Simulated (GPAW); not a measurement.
# Ru (P6_3/mmc) in GPAW: further runs

The runs below take Ru through relaxation of cell and atoms, with PBEsol, PBEsol+D3, PBEsol+D3(BJ), PBEsol+D3(BJ)+ATM, PBEsol+D4.

Everything below comes from runs of GPAW 26.7.0. Logs are shortened: lines on timing, memory, paths and dates and some standing lists are left out, and cuts for length are marked. The log counts tension as positive stress, the text compression.

**1. The structure**

It takes space group P6_3/mmc (No. 194, hexagonal). The conventional cell has a = 2.706 Å, b = 2.706 Å, c = 4.282 Å, α = 90.00°, β = 90.00°, γ = 120.00°. Around Ru (site symmetry -6m2) lie 12 Ru at 2.65 to 2.71 Å.

**2. Relaxation of cell and atoms, PBEsol**

The input, run.py:

```python
from ase import Atoms
from ase.filters import FrechetCellFilter
from ase.io import write
from ase.optimize import BFGS
from gpaw import GPAW, PW, setup_paths

setup_paths.insert(0, '.')

atoms = Atoms(['Ru', 'Ru'],
              cell=[[2.7058, 0.0, 0.0],
                    [-1.3529, 2.3432915376, 0.0],
                    [0.0, 0.0, 4.2819]],
              scaled_positions=[[0.6666666667, 0.3333333333, 0.75],
                                [0.3333333333, 0.6666666667, 0.25]],
              pbc=True)

calc = GPAW(mode=PW(600),
            xc='PBEsol',
            kpts={'size': (8, 8, 5), 'gamma': True},
            occupations={'name': 'fermi-dirac', 'width': 0.05},
            nbands=29,
            convergence={'density': 1e-05, 'forces': 0.0001},
            maxiter=150,
            txt='gpaw.txt')
atoms.calc = calc
opt = BFGS(FrechetCellFilter(atoms), trajectory='relax.traj', logfile='-')
done = opt.run(fmax=0.02, steps=60)
calc.write('gs.gpw')
write('result.traj', atoms)
print('Converged:', done)
print('Cell:', atoms.cell.cellpar().round(4))
print('Volume:', round(atoms.get_volume(), 4))
print(atoms.get_scaled_positions().round(5))
```

Potentials or basis: PAW data sets generated in the run's folder for this functional, pw.

Started as:

```
$ gpaw-setup -f PBEsol Ru
$ OMP_NUM_THREADS=1 python run.py
```

gpaw.txt:

```text
__  _  _
 | _ |_)|_||  |
 |__||  | ||/\| - 26.7.0

Input parameters:
  mode=PW(ecut=600.0),
  convergence={'density': 1e-05, 'forces': 0.0001},
  kpts=MonkhorstPack(size=(8, 8, 5), gamma=True),
  maxiter=150,
  nbands=29,
  occupations=Occupations(name='fermi-dirac', width=0.05),
  xc=XC(name='PBEsol')

Diagonalizing LCAO Hamiltonian
Converting LCAO to pw mode

          Ru

        Ru

Atoms  # Å, Bohr magnetons
|   | symbol |         x |        y |        z |    initial magnetic moments |
|---|--------|-----------|----------|----------|-----------------------------|
| 0 |     Ru |  1.352900 | 0.781097 | 3.211425 | ( 0.0000,  0.0000,  0.0000) |
| 1 |     Ru | -0.000000 | 1.562194 | 1.070475 | ( 0.0000,  0.0000,  0.0000) |

Unit cell  # Å
| periodic |         x |        y |        z |  lengths |     angles |
|----------|-----------|----------|----------|----------|------------|
|      yes |  2.705800 | 0.000000 | 0.000000 | 2.705800 |  90.000000 |
|      yes | -1.352900 | 2.343292 | 0.000000 | 2.705800 |  90.000000 |
|      yes |  0.000000 | 0.000000 | 4.281900 | 4.281900 | 120.000000 |

Number of symmetries: 12
Symmetry operations  # r_c * U_cc + t_c -> r_c
|    | kind |            matrix            |
|----|------|------------------------------|
|  0 |  σ   |  1, 1, 0,  0,-1, 0,  0, 0, 1 |
|  1 |  S6  |  1, 1, 0, -1, 0, 0,  0, 0,-1 |
|  2 |  E   |  1, 0, 0,  0, 1, 0,  0, 0, 1 |
|  3 |  C2  |  1, 0, 0, -1,-1, 0,  0, 0,-1 |
|  4 |  C2  |  0, 1, 0,  1, 0, 0,  0, 0,-1 |
|  5 |  C3  |  0, 1, 0, -1,-1, 0,  0, 0, 1 |
|  6 |  S6  |  0,-1, 0,  1, 1, 0,  0, 0,-1 |
|  7 |  σ   |  0,-1, 0, -1, 0, 0,  0, 0, 1 |
|  8 |  σ   | -1, 0, 0,  1, 1, 0,  0, 0, 1 |
|  9 |  i   | -1, 0, 0,  0,-1, 0,  0, 0,-1 |
| 10 |  C3  | -1,-1, 0,  1, 0, 0,  0, 0, 1 |
| 11 |  C2  | -1,-1, 0,  0, 1, 0,  0, 0,-1 |
[... 110 lines left out ...]
SCF iterations
|iter     | |      energy | eigst |  dens |force |
|---------|-|-------------|-------|-------|------|
|iter:   1| |  -22.584378 | +0.20 |       |      |
|iter:   2| |  -22.220317 | -2.62 | -1.06 |      |
|iter:   3| |  -20.842324 | -1.60 | -1.11 |      |
|iter:   4| |  -20.835197 | -3.97 | -2.11 |      |
|iter:   5| |  -20.832527c| -4.14 | -2.38 |      |
|iter:   6| |  -20.832544c| -6.40 | -3.59 |      |
|iter:   7| |  -20.832549c| -7.01 | -3.94 |      |
|iter:   8| |  -20.832549c| -7.69c| -4.74 |      |
|iter:   9| |  -20.832549c| -8.16c| -5.11c|      |
|iter:  10| |  -20.832549c| -9.04c| -5.71c|-4.43c|

Converged in 10 steps
Energy contributions relative to reference atoms: (reference = -246364.077492)

Energy contributions:
  Kinetic:         -10.870790
  Coulomb:           2.973083
  Zero:             -0.383877
  External:          0.000000
  Xc:              -12.546286
  Entropy:          -0.009357
  Spinorbit:         0.000000
  ----------------------------
  Free energy:     -20.837227
  Extrapolated:    -20.832549
[... 23 lines left out ...]
|         23 |        31.814 |     0.000 |
|         24 |        36.578 |     0.000 |
|        ... |               |           |
|         28 |        38.303 |     0.000 |

No gap
No difference between direct/indirect transitions

Stress tensor  # eV/Ang^3
|         x |         y |         z |
|-----------|-----------|-----------|
|  0.044234 | -0.000000 |  0.000000 |
| -0.000000 |  0.044234 | -0.000000 |
|  0.000000 | -0.000000 |  0.051265 |

Forces  # eV/Ang
|        x |        y |        z |
|----------|----------|----------|
| -0.00000 |  0.00000 | -0.00003 |  # Ru   0
|  0.00000 | -0.00000 |  0.00003 |  # Ru   1

Interpolating wave functions to new cell

          Ru

        Ru

Atoms  # Å, Bohr magnetons
|   | symbol |         x |        y |        z |    initial magnetic moments |
|---|--------|-----------|----------|----------|-----------------------------|
| 0 |     Ru |  1.347110 | 0.777754 | 3.195501 | ( 0.0000,  0.0000,  0.0000) |
| 1 |     Ru | -0.000000 | 1.555508 | 1.065168 | ( 0.0000,  0.0000,  0.0000) |

Unit cell  # Å
| periodic |         x |        y |        z |  lengths |     angles |
|----------|-----------|----------|----------|----------|------------|
|      yes |  2.694220 | 0.000000 | 0.000000 | 2.694220 |  90.000000 |
|      yes | -1.347110 | 2.333263 | 0.000000 | 2.694220 |  90.000000 |
|      yes | -0.000000 | 0.000000 | 4.260669 | 4.260669 | 120.000000 |

Number of symmetries: 12
Symmetry operations  # r_c * U_cc + t_c -> r_c
|    | kind |            matrix            |
|----|------|------------------------------|
|  0 |  σ   |  1, 1, 0,  0,-1, 0,  0, 0, 1 |
|  1 |  S6  |  1, 1, 0, -1, 0, 0,  0, 0,-1 |
|  2 |  E   |  1, 0, 0,  0, 1, 0,  0, 0, 1 |
|  3 |  C2  |  1, 0, 0, -1,-1, 0,  0, 0,-1 |
|  4 |  C2  |  0, 1, 0,  1, 0, 0,  0, 0,-1 |
|  5 |  C3  |  0, 1, 0, -1,-1, 0,  0, 0, 1 |
|  6 |  S6  |  0,-1, 0,  1, 1, 0,  0, 0,-1 |
|  7 |  σ   |  0,-1, 0, -1, 0, 0,  0, 0, 1 |
|  8 |  σ   | -1, 0, 0,  1, 1, 0,  0, 0, 1 |
|  9 |  i   | -1, 0, 0,  0,-1, 0,  0, 0,-1 |
| 10 |  C3  | -1,-1, 0,  1, 0, 0,  0, 0, 1 |
| 11 |  C2  | -1,-1, 0,  0, 1, 0,  0, 0,-1 |
[... 110 lines left out ...]
SCF iterations
|iter     | |      energy | eigst |  dens |force |
|---------|-|-------------|-------|-------|------|
|iter:   1| |  -20.859539 | -2.30 |       |      |
|iter:   2| |  -20.855698 | -4.89 | -2.08 |      |
|iter:   3| |  -20.843335 | -3.73 | -2.13 |      |
|iter:   4| |  -20.843777c| -5.51 | -3.11 |      |
|iter:   5| |  -20.844013c| -5.60 | -3.31 |      |
|iter:   6| |  -20.844014c| -7.99c| -4.22 |      |
|iter:   7| |  -20.844015c| -8.37c| -4.49 |      |
|iter:   8| |  -20.844015c| -9.06c| -5.48c|      |
|iter:   9| |  -20.844015c| -9.78c| -6.08c|-5.13c|

Converged in 9 steps
Energy contributions relative to reference atoms: (reference = -246364.077492)

Energy contributions:
  Kinetic:          -8.037086
  Coulomb:           0.668505
  Zero:             -0.398804
  External:          0.000000
  Xc:              -13.072008
  Entropy:          -0.009244
  Spinorbit:         0.000000
  ----------------------------
  Free energy:     -20.848637
  Extrapolated:    -20.844015
[... 23 lines left out ...]
|         23 |        32.129 |     0.000 |
|         24 |        37.043 |     0.000 |
|        ... |               |           |
|         28 |        38.678 |     0.000 |

No gap
No difference between direct/indirect transitions

Stress tensor  # eV/Ang^3
|        x |         y |         z |
|----------|-----------|-----------|
| 0.018342 |  0.000000 |  0.000000 |
| 0.000000 |  0.018342 | -0.000000 |
| 0.000000 | -0.000000 |  0.021835 |

Forces  # eV/Ang
|        x |       y |        z |
|----------|---------|----------|
|  0.00000 | 0.00000 | -0.00000 |  # Ru   0
| -0.00000 | 0.00000 |  0.00000 |  # Ru   1

Interpolating wave functions to new cell

          Ru

        Ru

Atoms  # Å, Bohr magnetons
|   | symbol |         x |        y |        z |    initial magnetic moments |
|---|--------|-----------|----------|----------|-----------------------------|
| 0 |     Ru |  1.343085 | 0.775430 | 3.184139 | ( 0.0000,  0.0000,  0.0000) |
| 1 |     Ru | -0.000000 | 1.550861 | 1.061380 | ( 0.0000,  0.0000,  0.0000) |

Unit cell  # Å
| periodic |         x |         y |         z |  lengths |     angles |
|----------|-----------|-----------|-----------|----------|------------|
|      yes |  2.686170 | -0.000000 |  0.000000 | 2.686170 |  90.000000 |
|      yes | -1.343085 |  2.326291 | -0.000000 | 2.686170 |  90.000000 |
|      yes |  0.000000 |  0.000000 |  4.245520 | 4.245520 | 120.000000 |

Number of symmetries: 12
Symmetry operations  # r_c * U_cc + t_c -> r_c
|    | kind |            matrix            |
|----|------|------------------------------|
|  0 |  σ   |  1, 1, 0,  0,-1, 0,  0, 0, 1 |
|  1 |  S6  |  1, 1, 0, -1, 0, 0,  0, 0,-1 |
|  2 |  E   |  1, 0, 0,  0, 1, 0,  0, 0, 1 |
|  3 |  C2  |  1, 0, 0, -1,-1, 0,  0, 0,-1 |
|  4 |  C2  |  0, 1, 0,  1, 0, 0,  0, 0,-1 |
|  5 |  C3  |  0, 1, 0, -1,-1, 0,  0, 0, 1 |
|  6 |  S6  |  0,-1, 0,  1, 1, 0,  0, 0,-1 |
|  7 |  σ   |  0,-1, 0, -1, 0, 0,  0, 0, 1 |
|  8 |  σ   | -1, 0, 0,  1, 1, 0,  0, 0, 1 |
|  9 |  i   | -1, 0, 0,  0,-1, 0,  0, 0,-1 |
| 10 |  C3  | -1,-1, 0,  1, 0, 0,  0, 0, 1 |
| 11 |  C2  | -1,-1, 0,  0, 1, 0,  0, 0,-1 |
[... 110 lines left out ...]
SCF iterations
|iter     | |      energy | eigst |  dens |force |
|---------|-|-------------|-------|-------|------|
|iter:   1| |  -20.853694 | -2.59 |       |      |
|iter:   2| |  -20.851802 | -5.20 | -2.23 |      |
|iter:   3| |  -20.845683c| -4.05 | -2.29 |      |
|iter:   4| |  -20.845895c| -5.81 | -3.26 |      |
|iter:   5| |  -20.846010c| -5.91 | -3.47 |      |
|iter:   6| |  -20.846011c| -8.26c| -4.36 |      |
|iter:   7| |  -20.846011c| -8.67c| -4.64 |      |
|iter:   8| |  -20.846011c| -9.19c| -5.56c|      |
|iter:   9| |  -20.846011c|-10.01c| -6.19c|-4.57c|

Converged in 9 steps
Energy contributions relative to reference atoms: (reference = -246364.077492)

Energy contributions:
  Kinetic:          -5.967392
  Coulomb:          -1.013138
  Zero:             -0.410116
  External:          0.000000
  Xc:              -13.450781
  Entropy:          -0.009169
  Spinorbit:         0.000000
  ----------------------------
  Free energy:     -20.850596
  Extrapolated:    -20.846011
[... 23 lines left out ...]
|         23 |        32.354 |     0.000 |
|         24 |        37.373 |     0.000 |
|        ... |               |           |
|         28 |        38.944 |     0.000 |

No gap
No difference between direct/indirect transitions

Stress tensor  # eV/Ang^3
|         x |         y |         z |
|-----------|-----------|-----------|
| -0.000870 |  0.000000 |  0.000000 |
|  0.000000 | -0.000870 |  0.000000 |
|  0.000000 |  0.000000 | -0.000304 |

Forces  # eV/Ang
|        x |        y |        z |
|----------|----------|----------|
|  0.00000 | -0.00000 |  0.00003 |  # Ru   0
| -0.00000 |  0.00000 | -0.00003 |  # Ru   1

# Writing to gs.gpw (mode='')
```

Run time: 28 s. Hardware: 1 thread of Intel Xeon 6975P-C (Granite Rapids), shared host; peak memory 0.17 GiB.

Results:

| Property | Result |
| --- | --- |
| Free energy | -20.8506 eV |
| Relaxed volume | 13.26 Å³/atom |
| Relaxed cell | a = 2.686 Å, b = 2.686 Å, c = 4.246 Å, α = 90.00°, β = 90.00°, γ = 120.00° |
| Space group after relaxing (to 0.05 Å) | P6_3/mmc (No. 194) |
| Energy gained by relaxing | 6.7 meV/atom |
| Ionic steps | 3 |
| Pressure after relaxing | 0.1 GPa |
| Band gap on the k mesh | none (metal or under the smearing width) |

Stress tensor (GPa, compression positive):
```
0.14 0.00 0.00
0.00 0.14 0.00
0.00 0.00 0.05
```

The path:
```
step  energy change (eV)  largest force (eV/Å)  pressure (GPa)  volume (Å³)
   1              0.0000                0.0000           -7.46        27.15
   2             -0.0115                0.0000           -3.13        26.78
   3             -0.0135                0.0000            0.11        26.53
```

Final structure:
```
Ru
1.0
     2.68617    0.00000    0.00000
    -1.34308    2.32629    0.00000
     0.00000    0.00000    4.24552
Ru
2
Direct
  0.66667 0.33333 0.75000
  0.33333 0.66667 0.25000
```

Levels at points of the mesh, in eV from the Fermi level:
| k point | band 14 | band 15 | band 16 | band 17 | band 18 | band 19 |
| --- | --- | --- | --- | --- | --- | --- |
| (0.00, 0.00, 0.00) | -1.96 | -1.96 | -1.43 | -1.43 | 1.24 | 1.24 |
| (0.50, 0.50, 0.00) | -1.83 | -1.55 | 1.50 | 1.94 | 2.01 | 4.20 |

Caveat: the real-space grid changes only in steps as the cell moves.

(Part 1 of 2 ends here.)
